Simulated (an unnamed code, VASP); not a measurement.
# MoS2 in two plane-wave programs

Aim: how closely do two programs agree when they are given the same cell, functional and k mesh? Of the first pair: The structure shown is the start of the unnamed-code relaxation below; VASP solves that cell, so the two are compared at the walk's first step.

Program: the unnamed code. Level of theory: plane waves, with VASP 6.6.1 beside it; PBEsol with D3(BJ). Results are calculated unless marked as measured.

## 1. The starting structure

The cell holds 6 atoms: 4 S and 2 Mo. Its edges and angles: a = 3.171 Å, b = 3.171 Å, c = 24.172 Å, α = 90.0°, β = 90.0°, γ = 120.0°. It derives from MoS2. As first built, before any earlier steps moved the atoms or strained the cell (in the runner's words): kind sheets cut from a layered crystal; sheets 2. Vacuum lies along c.

## 2. The unnamed code: relaxation, PBEsol with D3(BJ)

The unnamed code runs on its default PAW (the set named soft_2) files.

The two programs are compared at the cell with which this relaxation starts, whose forces are those of its first step.

Contents of input.yaml:

```yaml
crystal:
  lattice:
    - [3.171, 0.0, 0.0]
    - [-1.5855, 2.746166555, 0.0]
    - [0.0, 0.0, 24.172495]
  atoms:
    - { symbol: S, position: [0.0, 0.0, 0.689730001] }
    - { symbol: Mo, position: [0.333333333, 0.666666667, 0.626486667] }
    - { symbol: S, position: [0.666666667, 0.333333333, 0.563243334] }
    - { symbol: S, position: [0.333333333, 0.666666667, 0.436756666] }
    - { symbol: Mo, position: [0.666666667, 0.333333333, 0.373513333] }
    - { symbol: S, position: [0.0, 0.0, 0.310269999] }
kpoints:
  mp_grid: { grid: [12, 12, 1] }
scf:
  occupations: { method: fermi_dirac, width: 0.02 }
  n_extra_bands: 8
hamiltonian:
  xc: pbesol
  pseudopotentials: { kind: paw }
  dispersion: d3bj
output:
  forces: true
  write_potential: true
  volumetric_format: []
relax:
  f_tol: 0.03
  max_steps: 45
  cell: { fix: [c, alpha, beta] }
```

Started as:

```
> dft run input.yaml --threads 8 --pin off --max-ram 14336MiB --backend cpu --events-out ev --progress --plain --runs-dir out
```

Numbers of over 12 decimals in the logs are rounded to 6 here.

Output:

```text
scf.n_extra_bands = 8 over 26 filled bands (N_el = 52.0): the run solves 34 bands
Engine: dft, x86_64-unknown-linux-gnu
Pseudopotentials: kind: paw
Pseudopotential: S, paw, valence charge 6, recommended cutoff 420 eV (normal), S.paw
Pseudopotential: Mo, paw, valence charge 14, recommended cutoff 420 eV (normal), Mo.paw
Functional definition: PBEsol
  exchange = pbesol_x
  correlation = pbesol_c
Crystal: 6 atoms, lattice volume = 210.496 Å³
Basis set: ecut = 420 eV, 4113 PW (Γ), exchange–correlation on 48×48×324 points (8 copies of the dense FFT grid, shifted against one another)
Bands: 34, of which v1, the nominal top of the filled ones, is band 26 counted from 1 (25 counted from 0)
Symmetry: 12 space group operations
Space group: P-3m1 (ITA 164), of the structure as read, at distance tolerance 5.9e-5 Å
k-points: 19 of 144
Non-local potential: S, projectors of the file, l = 0: 2, l = 1: 2, l = 2: 2
Non-local potential: Mo, projectors of the file, l = 0: 3, l = 1: 2, l = 2: 2, l = 3: 1
PAW form: soft (Blöchl's): semilocal exchange-correlation on the pseudo side does not see the compensation charge
PAW frozen core: S, regenerated for the run's functional, and the local potential with it (the file was generated under x = pbe(κ = 0.804, μ = 0.219515), c = pbe(β = 0.066725))
PAW frozen core: Mo, regenerated for the run's functional, and the local potential with it (the file was generated under x = pbe(κ = 0.804, μ = 0.219515), c = pbe(β = 0.066725))
PAW one-centre angular grid: S, 110 points (default); XC on 64 Gauss nodes
PAW one-centre angular grid: Mo, 590 points (default); XC on 64 Gauss nodes
Initial density: superposition of atomic densities (neutral atoms: chi_scale 0, normalization atom), corrected by the library's trained network
Initial wavefunctions: pseudopotential atomic-orbital guess
Functional: x = pbesol(κ = 0.804, μ = 0.123457), c = pbesol(β = 0.046)
SCF iter   1: F=—  HF=-13340.374519 eV  |F-HF|=—  |Δ(HF+E_count)|=         —  Δρ=5.30e-3  dr2=4.40e-2  ethr=1.77e-3  ⟨swp⟩=10.9  Hψ=3767  notcnv=0
preconditioner: auto → LDOS  [metal: Δε(μ)=0.057 eV  Ē_g=8.075 eV  σ=0.020 eV  W_gap=0.45  n_scr=16 (ndim 8)  ℏωp=15.4 eV  f_vac=0.485  D(μ)=5.28/eV (n_scr^D=16)  β→1.0]
SCF iter   2: F=—  HF=-13340.366402 eV  |F-HF|=—  |Δ(HF+E_count)|=   8.12e-3  Δρ=2.24e-3  dr2=9.29e-3  ethr=8.45e-5  ⟨swp⟩=3.0  Hψ=1501  notcnv=0  defer=48
SCF iter   3: F=—  HF=-13340.364104 eV  |F-HF|=—  |Δ(HF+E_count)|=   2.30e-3  Δρ=5.72e-4  dr2=9.27e-4  ethr=1.79e-5  ⟨swp⟩=2.0  Hψ=1126  notcnv=0  defer=48
SCF iter   4: F=—  HF=-13340.363982 eV  |F-HF|=—  |Δ(HF+E_count)|=   1.23e-4  Δρ=2.03e-4  dr2=1.11e-4  ethr=1.78e-6  ⟨swp⟩=3.2  Hψ=1343  notcnv=0  defer=48
SCF iter   5: F=—  HF=-13340.363956 eV  |F-HF|=—  |Δ(HF+E_count)|=   2.58e-5  Δρ=4.50e-5  dr2=5.49e-6  ethr=2.13e-7  ⟨swp⟩=2.1  Hψ=1059  notcnv=0  defer=48
SCF iter   6: F=—  HF=-13340.363929 eV  |F-HF|=—  |Δ(HF+E_count)|=   2.70e-5  Δρ=1.09e-5  dr2=5.68e-7  ethr=1.06e-8  ⟨swp⟩=2.6  Hψ=920  notcnv=0  defer=48
SCF iter   7: F=-13340.363929 eV  HF=-13340.363929 eV  |F-HF|=1.65e-8  |Δ(HF+E_count)|=   2.87e-7  Δρ=2.88e-6  dr2=5.41e-8  ethr=1.92e-10  ⟨swp⟩=10.9  Hψ=4943  notcnv=0
SCF 1 converged in 7 iterations: F = -13340.363929 eV  dr2 = 5.41e-8
  greatest PAW one-centre occupation: 0.999 electrons in one spin orbital (limit 2), on the Mo atom at site 4 (counted from 0), in its partial waves of l = 0
relax step   1: F+E_penalty+E_count = -13340.36392933 eV  Δ(F+E_penalty+E_count) = +0.000e0 eV  max|allowed force component| = 8.032e-1 eV/Å  Δτ_max = 0.0000 Å  P = +0.199 GPa  Ω = 210.496 Å³  fix = [c, alpha, beta]  reactions: c +2.243 GPa  (7 SCF iters, dr2 threshold 1.00e-7 eV, accepted)
[...]
relax step   5: F+E_penalty+E_count = -13340.60137871 eV  Δ(F+E_penalty+E_count) = -1.761e-3 eV  max|allowed force component| = 1.533e-2 eV/Å  Δτ_max = 0.0026 Å  P = -0.019 GPa  Ω = 198.641 Å³  energy of the carried Pulay correction = +5.186e-4 eV  fix = [c, alpha, beta]  reactions: c +0.032 GPa  (5 SCF iters, dr2 threshold 6.00e-7 eV, accepted)
[...]
relax step   6: F+E_penalty+E_count = -13340.60088178 eV  Δ(F+E_penalty+E_count) = +4.969e-4 eV  max|allowed force component| = 1.539e-2 eV/Å  Δτ_max = 0.0000 Å  P = -0.019 GPa  Ω = 198.641 Å³  fix = [c, alpha, beta]  reactions: c +0.032 GPa  stress off target by 4.46e-2 GPa on what of the cell is left free  SCF on the basis re-selected at this cell (its energy is not comparable with the rows above)  (5 SCF iters)
basis re-selected at this cell: Δ(F+E_penalty+E_count) = +4.969e-4 eV, ΔP = -0.000 GPa vs the last step (what re-selecting the basis moved, of the pressure what is left beyond the Pulay correction that the steps carried, after the strain that the cell walked since its last selection, with what the two solves' SCF thresholds leave and, on support functions, any second-order correction that the steps lacked; it is no m [...]
WARN: The input density's exchange-correlation potential varies sharply where the density is thin. Do not read a vacuum level from v_tot or v_xc, or from such a field of the output density. On a cell that repeats whose density bears no net charge and no dipole along the vacuum's axis use v_es (v_loc + v_h of the components); under efield.dipole_correction with no amplitude use v_es + v_field, which holds any external [...]
SCF converged after 5 iterations
Free energy (F): -13340.600882 eV
Harris-Foulkes:  -13340.600882 eV  (|F-HF|=7.28e-11)
Internal energy: -13340.595795 eV  (E = F + TS)
E sigma→0 (E₀):  -13340.598338 eV
Entropy (-TS):   -0.005087 eV (-0.848 meV/atom)
Fermi energy:    3.556666 eV
--- Per-component energies (eV) ---
  E_band       = -702.905913
  E_kinetic    = 1315.603292
  E_local      = -39702.267034  (includes V_loc(G=0)·N_el)
  E_nonlocal   = 403.831983
  E_hartree    = 19200.019798
  E_xc         = -752.162905
  E_vxc        = -810.241405  (∫ρ·V_xc dr)
  E_paw        = -8624.103356  (= ΣΔE_a)
  E_vpaw       = -309.873015  (= ΣTr[D̂ρ^β])
  E_aug_tail   = 0.000074  (compensation charges beyond the density's cutoff)
  E_ewald      = 14819.807960
  E_disp       = -1.992002  (pairwise vdW)
  E_core_change = 0.666396  (= ΣΔE_core)
  E_smearing   = -0.005087  (= −TS)
  E_closure    = -0.000000  (closes the sum)
  Σ components = -13340.600882   (vs F -13340.600882, Δ=0.00e0)
--- Forces (eV/Å), atoms counted from 1 ---
  atom   1  S     -0.00000000    -0.00000000     0.00426071
  atom   2  Mo    -0.00000000    -0.00000000     0.01029100
  atom   3  S      0.00000000     0.00000000    -0.01538621
  atom   4  S     -0.00000000    -0.00000000     0.01538621
  atom   5  Mo     0.00000000     0.00000000    -0.01029100
  atom   6  S      0.00000000     0.00000000    -0.00426071
  max |Σ_I F_I| component: 4.63e-18 eV/Å
--- Stress (GPa, compression-positive) ---
       -0.044570      -0.000000      -0.000000
       -0.000000      -0.044570       0.000000
       -0.000000       0.000000       0.032165
  P = ⅓ Tr σ = -0.0190 GPa (-0.190 kbar)
--- Band table (eV; the first three rows and the last of 19) ---
  k-point 0: bands = [... 22 lower, 2.7851, 2.8059, 2.8059, 3.2661, 3.6378, 3.6378, 3.8009, 3.8009, ... 4 higher]
  k-point 1: bands = [... 22 lower, 2.3328, 2.3897, 2.4559, 3.0119, 3.8381, 3.9731, 4.0345, 4.1338, ... 4 higher]
  k-point 2: bands = [... 22 lower, 1.9094, 2.0030, 2.1699, 2.6462, 3.8727, 4.2922, 4.3338, 4.5321, ... 4 higher]
  k-point 18: bands = [... 22 lower, 0.1519, 0.1519, 3.5644, 3.9981, 3.9981, 4.3073, 4.8345, 4.8345, ... 4 higher]
--- Relaxed structure (5 steps of the walk, 5 accepted, 1 SCFs on fresh bases) ---
  F+E_penalty+E_count = -13340.60088178 eV   max|allowed force component| = 1.539e-2 eV/Å   (the final SCF, on the basis selected at the relaxed cell)
  cell:  # Å, volume = 198.6406 Å³
    - [3.080406, 0, 0]
    - [-1.540203, 2.667710, 0]
    - [0, 0, 24.172495]
  atoms:
    - { symbol: S, position: [-2.0010804251529312e-18, 0, 0.686183] }
    - { symbol: Mo, position: [0.333333, 0.666667, 0.619577] }
    - { symbol: S, position: [0.666667, 0.333333, 0.552658] }
    - { symbol: S, position: [0.333333, 0.666667, 0.447342] }
    - { symbol: Mo, position: [0.666667, 0.333333, 0.380423] }
    - { symbol: S, position: [2.001080425152816e-18, 0, 0.313817] }
```

Elapsed: 6.3 s, on 8 threads of Intel Xeon at 2.60GHz (Ice Lake), shared host; peak memory 0.82 GiB.

## 3. VASP: single point, PBEsol with D3(BJ), start cell, pair 1

The same cell, functional, mesh and smearing now go to VASP, with its own data sets.

Lines of VASP's logs that name or quote its potential files are left out.

Contents of INCAR:

```
SYSTEM = MoS2
PREC = Accurate
ENCUT = 400
EDIFF = 1E-06
NELM = 120
ISMEAR = -1
SIGMA = 0.02
LREAL = .FALSE.
ALGO = Normal
GGA = PS
IVDW = 12
NBANDS = 32
LASPH = .TRUE.
LORBIT = 11
LWAVE = .FALSE.
LCHARG = .FALSE.
ISIF = 2
GGA_COMPAT = .FALSE.
KPAR = 2
```

Contents of POSCAR:

```
MoS2
1.0
    3.1710000000      0.0000000000      0.0000000000
   -1.5855000000      2.7461670000      0.0000000000
    0.0000000000      0.0000000000     24.1724950000
S Mo
4 2
Direct
    1.0000000000      0.0000000000      0.6897300010
    0.6666666666      0.3333333334      0.5632433474
    0.3333333333      0.6666666667      0.4367566526
    1.0000000000      0.0000000000      0.3102699990
    0.3333333333      0.6666666667      0.6264866742
    0.6666666666      0.3333333334      0.3735133258
```

Contents of KPOINTS:

```
Automatic mesh
0
Gamma
12 12 1
0 0 0
```

The projector-augmented-wave data sets are S and Mo_sv (PBE family, release 64).

Started as:

```
> mpirun -np 2 vasp_std
```

Output:

```text
[banner, memory and clock lines left out]
running    2 mpi-ranks, on    1 nodes
 distrk:  each k-point on    1 cores,    2 groups
 distr:  one band on    1 cores,    1 groups

 POSCAR found type information on POSCAR S Mo
 POSCAR found :  2 types and       6 ions
|                                                                             |
|               ----> ADVICE to this user running VASP <----                  |
|                                                                             |
|     You enforced a specific xc type in the INCAR file but a different       |
|     [... a line on the potential file left out ...]
|     I HOPE YOU KNOW WHAT YOU ARE DOING!                                     |
|                                                                             |

 LDA part: xc-table for (Slater+PW92), standard interpolation
 POSCAR, INCAR and KPOINTS ok, starting setup
 FFT: planning ... GRIDC
 FFT: planning ... GRID_SOFT
 FFT: planning ... GRID
 WAVECAR not read
 entering main loop
       N       E                     dE             d eps       ncg     rms          rms(c)
DAV:   1     0.376023613952E+03    0.37602E+03   -0.25625E+04  1536   0.115E+03
DAV:   2    -0.236975762949E+02   -0.39972E+03   -0.39244E+03  1544   0.313E+02
DAV:   3    -0.474776708371E+02   -0.23780E+02   -0.23319E+02  1552   0.701E+01
DAV:   4    -0.481684698398E+02   -0.69080E+00   -0.68584E+00  1544   0.121E+01
DAV:   5    -0.481921876208E+02   -0.23718E-01   -0.23707E-01  1592   0.207E+00    0.366E+01
DAV:   6    -0.460455822339E+02    0.21466E+01   -0.19506E+01  1304   0.251E+01    0.141E+01
DAV:   7    -0.458657877925E+02    0.17979E+00   -0.12884E+01  1336   0.188E+01    0.968E+00
DAV:   8    -0.451000604472E+02    0.76573E+00   -0.24896E+00  1480   0.906E+00    0.327E+00
DAV:   9    -0.451237415565E+02   -0.23681E-01   -0.30190E-01  1656   0.257E+00    0.144E+00
DAV:  10    -0.451046585368E+02    0.19083E-01   -0.77551E-02  1456   0.161E+00    0.320E-01
DAV:  11    -0.451045229132E+02    0.13562E-03   -0.42926E-03  1512   0.341E-01    0.143E-01
DAV:  12    -0.451043997767E+02    0.12314E-03   -0.43718E-04  1504   0.789E-02    0.103E-01
DAV:  13    -0.451043100969E+02    0.89680E-04   -0.69864E-04  1520   0.133E-01    0.402E-02
DAV:  14    -0.451043543148E+02   -0.44218E-04   -0.10689E-04  1488   0.605E-02    0.131E-02
DAV:  15    -0.451043909976E+02   -0.36683E-04   -0.45987E-05  1488   0.288E-02    0.123E-02
DAV:  16    -0.451044012836E+02   -0.10286E-04   -0.58056E-06  1336   0.106E-02    0.108E-02
DAV:  17    -0.451044247080E+02   -0.23424E-04   -0.42445E-06  1192   0.748E-03    0.639E-03
DAV:  18    -0.451044547467E+02   -0.30039E-04   -0.19541E-06  1040   0.394E-03    0.215E-03
DAV:  19    -0.451044687424E+02   -0.13996E-04   -0.35364E-06  1072   0.362E-03    0.256E-03
DAV:  20    -0.451045004236E+02   -0.31681E-04   -0.13679E-06   984   0.269E-03    0.174E-03
DAV:  21    -0.451045075628E+02   -0.71391E-05   -0.22747E-07   896   0.131E-03    0.105E-03
DAV:  22    -0.451045153832E+02   -0.78204E-05   -0.53640E-07   928   0.144E-03    0.389E-04
DAV:  23    -0.451045175478E+02   -0.21646E-05   -0.13928E-07   840   0.929E-04    0.243E-04
DAV:  24    -0.451045180861E+02   -0.53835E-06   -0.48270E-08   784   0.600E-04
   1 F= -.46920417E+02 E0= -.46917290E+02  d E =-.625325E-02
```

[end of part 1 of 2]

[Lines on the potential files, build, host, timing and source positions are cut from VASP's logs without a mark.]

[Logs are printed without paths, hosts, clocks, repeated set-up lines and the standing remarks that a program may print on its own settings, such as how far it seeks lower states.]

[Hosts, paths, dates, database ids (printed as entryN), source tags and the programs' standing remarks are cut or masked in the printed files.]

[VASP runs that did not converge can be left out without a line of their own.]
